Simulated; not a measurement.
FeNi (Cmmm); spiral at q = 0.

```
CELL_PARAMETERS angstrom
1.43702 -1.98131 0.00000
1.43702 1.98131 0.00000
0.00000 0.00000 3.94929
ATOMIC_POSITIONS crystal
Fe 0.00000 0.00000 0.00000
Ni 0.50000 0.50000 0.50000
```

The source of the geometry is a structure from the Materials Project; atoms and cell stay fixed.

Functional, mesh and filling: LDA, 20×20×9 k mesh, Fermi–Dirac smearing of 0.1 eV. PAW means the program on its default frozen-core files. Site moments are integrated in spheres about the atoms. Start moments (μB): Fe1 2.5, Ni2 0.7.

The self-consistent cycle went as follows.

```tsv
iteration	Harris–Foulkes energy less the last (meV)	density residual (eV)	∫|m| (μB)
1	-46.610	2.1e+00	3.0136
2	-2496.262	8.5e+01	2.4993
3	19.521	1.2e+00	2.9472
4	32.273	4.5e-01	3.0300
5	35.897	6.3e-02	3.1032
6	25.729	1.3e-03	3.1566
7	17.011	3.8e-03	3.1911
8	7.314	8.7e-02	3.1967
9	-199.766	4.9e+00	3.3095
10	8.246	7.1e-04	3.2331
11	3.292	2.1e-02	3.2531
12	0.381	5.7e-04	3.3397
13	0.164	5.3e-04	3.3355
14	-0.033	2.3e-04	3.3416
15	0.000	2.0e-05	3.3420
16	0.000	9.4e-07	3.3428
17	0.000	4.1e-08	3.3426
18	0.000	1.3e-08	3.3426
19	0.000	3.9e-06	3.3427
20	0.000	1.8e-08	3.3426
```

Site moments (μB): Fe1 2.53, Ni2 0.68. Cell moment 3.19 μB in the turning frame.

The PAW files were made with PBE; the program remakes their cores once for the run's functional and then keeps them frozen. The runs typed with the search for lower states off end where their start leads. These are results for the start and cell typed. The real compound can order otherwise, in a larger cell, or not at all, since semilocal functionals without spin fluctuations often overstate magnetism; near a collapse of the moment, mesh and smearing move it by tens of per cent.

Run time: a run of the calculation behind this (2 atoms in its input) needed 4.5 min of wall time on 2 threads of Arm Neoverse N1, with a peak memory of 1.1 GiB. The command was `dft run input.yaml --threads 2 --pin off --max-ram 5120MiB --backend cpu --events-out ev --progress --plain --runs-dir out`. The host was shared with other jobs. The program was a development build.
